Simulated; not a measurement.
**Ti$_{2}$O (P-3m1)**

These are results of an electronic-structure code, DFT PBE+U, scalar-relativistic, plane waves, PAW, not measurements.

Plane waves to 420 eV, a k mesh through Γ of 18×18×10 on the computed 3-atom cell and Gaussian smearing (0.10 eV); U_eff Ti 4.00 eV on the d shells (Löwdin-orthogonalised atomic orbitals); no spin polarisation.

The structure is relaxed at this level of theory with its symmetry kept. Whether it is the stable form of this composition wasn't checked.

Space group P-3m1 (No. 164). a = 2.994 Å, b = 2.994 Å, c = 4.887 Å, α = 90.00°, β = 90.00°, γ = 120.00°
```
atom site symmetry x y z
  Ti    2d       3m.  0.6667  0.3333  0.2688
   O    1a      -3m.  0.0000  0.0000  0.0000
```

```json
{"Space group": "P-3m1 (No. 164)", "Volume per atom": "12.65 Å³", "Kohn–Sham band gap": "none (metal)", "Density of states at the Fermi level": "1.40 states/eV per cell", "Löwdin character within 0.5 eV of the Fermi level": "Ti 3d 94 %", "Bulk modulus": "166 GPa", "Its pressure derivative": "4.5", "Bader charges (e)": "Ti (2 in the cell) 0.74, O (1 in the cell) -1.49"}
```

Spin polarisation was left out, and a magnetic state may lie lower.

A ferromagnetic start lost its moments in a first run, so spin was left out; other magnetic orders weren't tried.

Timing: 9 of the runs behind this (inputs of 3 atoms) needed 34 to 47 s of wall time each (median 42 s), on 1 to 4 threads of Arm Neoverse V1 or Intel Xeon 6975P-C (Granite Rapids). The hosts were shared, so the times are rough. The program was a development build.
